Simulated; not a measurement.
CuO:

```
CELL_PARAMETERS angstrom
0.00000 2.11656 2.11656
2.11656 0.00000 2.11656
2.11656 2.11656 0.00000
ATOMIC_POSITIONS crystal
Cu 0.02950 0.02810 0.90803
O 0.47050 0.47190 0.59197
```

The cell comes from a database or a generator and needn't be the stable form of this composition.

| Item | Value |
| --- | --- |
| Program | unnamed code |
| Task | relaxation of cell and atoms |
| Functional | PBEsol |
| Potentials or basis | built-in PAW |
| Cutoff | 420 eV (not typed: the program's choice for these potentials) |
| k mesh | 11 × 11 × 11 |
| Occupations | fermi-dirac, width 0.05 eV |
| Spin | no spin polarisation |
| Hubbard terms | Cu d U = 4.5 eV |

At the start: volume 9.48 Å³/atom.

Q: How do energy, volume and symmetry change on relaxing?

A: It ends after 10 steps and the volume is 9.20 Å³/atom (-3.0 %); space group Fm-3m (No. 225, to 0.05 Å).

The path:
| step | energy change (eV) | largest force (eV/Å) | volume (Å³) |
| --- | --- | --- | --- |
| 1 | 0.0000 | 1.0692 | 18.96 |
| 2 | -0.0501 | 1.0467 | 19.22 |
| 3 | -0.2279 | 1.0020 | 19.45 |
| 4 | -0.4392 | 0.0371 | 18.38 |
| 5 | -0.4477 | 0.0032 | 18.44 |
| 6 | -0.4483 | 0.0004 | 18.41 |
| 7 | -0.4483 | 0.0001 | 18.41 |
| 8 | -0.4458 | 0.0001 | 18.41 |
| 9 | -0.4459 | 0.0001 | 18.40 |
| 10 | -0.4458 | 0.0001 | 18.40 |

Final structure:
```
CELL_PARAMETERS angstrom
0.00000 2.09526 2.09522
2.09540 0.00000 2.09522
2.09540 2.09526 0.00000
ATOMIC_POSITIONS crystal
Cu 0.00000 0.00000 0.00000
O 0.50000 0.50000 0.50000
```

Caveat: the electronic state changed during the relaxation; the plane-wave basis is chosen anew once the cell has moved, so the energies of steps on either side of that aren't comparable; the pressure holds a Pulay correction of +0.9 GPa for the finite cutoff; an odd number of electrons without spin polarisation forces a metal; a magnetic or distorted state may lie lower; the run has no spin polarisation; U without spin polarisation on a metal has little footing; the PAW data sets come from PBE, with cores solved anew for the run's functional, which leaves a small shift of forces and pressure.

The PBEsol+U cell relaxation behind this (2 atoms in its input) took 2.7 min (wall time) on 2 threads of Arm Neoverse V1, with a peak memory of 0.65 GiB. Command: `dft run input.yaml --threads 2 --pin off --max-ram 5632MiB --backend cpu --events-out ev --progress --plain --runs-dir out`. The host was shared, so the time is rough. The program was a development build.
